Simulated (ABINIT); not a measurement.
# MnNi3: single point with PBE

The system is MnNi3.

```
Ni Mn
1.0
     3.59300    0.00000    0.00000
     0.00000    3.59300    0.00000
     0.00000    0.00000    3.59300
Ni Mn
3 1
Direct
  0.50000 0.50000 0.00000
  0.50000 0.00000 0.50000
  0.00000 0.50000 0.50000
  0.00000 0.00000 0.00000
```

| Property | Result |
| --- | --- |
| Program | ABINIT 10.8.3 (patched build) |
| Task | single point |
| Functional | PBE |
| Potentials or basis | JTH PAW PBE v2.0 |
| Cutoff | 1116 eV |
| k mesh | 7 × 7 × 7 |
| Occupations | fermi-dirac, width 0.05 eV |
| Spin | collinear spin, ferromagnetic start |
| Starting moments | [1.0, 1.0, 1.0, 4.0] μB |

| Item | Value |
| --- | --- |
| Pressure | -3.4 GPa |
| Band gap on the k mesh | none (metal or under the smearing width) |
| Net moment | 4.88 μB per cell |
| Site moments | Ni +0.59; Mn +3.19 μB |
| Valence electrons inside the program's atomic spheres | Ni 15.82; Mn 13.17 |

Levels at points of the mesh, in eV from the Fermi level:
Spin up:
```csv
k point,band 35,band 36,band 37,band 38,band 39,band 40
"(0.00, 0.00, 0.00)",0.12,0.12,0.12,2.46,2.46,2.46
```
Spin down:
```
           k point  band 28  band 29  band 30  band 31  band 32  band 33  band 34  band 35  band 36  band 37
(0.00, 0.00, 0.00)    -0.40     0.19     0.46     0.46     0.46     1.97     1.97     2.47     2.47     2.47
```

Wall time 12 min on 1 thread of Arm Neoverse V2, with other jobs on the host, peak memory 0.32 GiB.

Caveat: small starting moments can end in a higher magnetic state in this program.
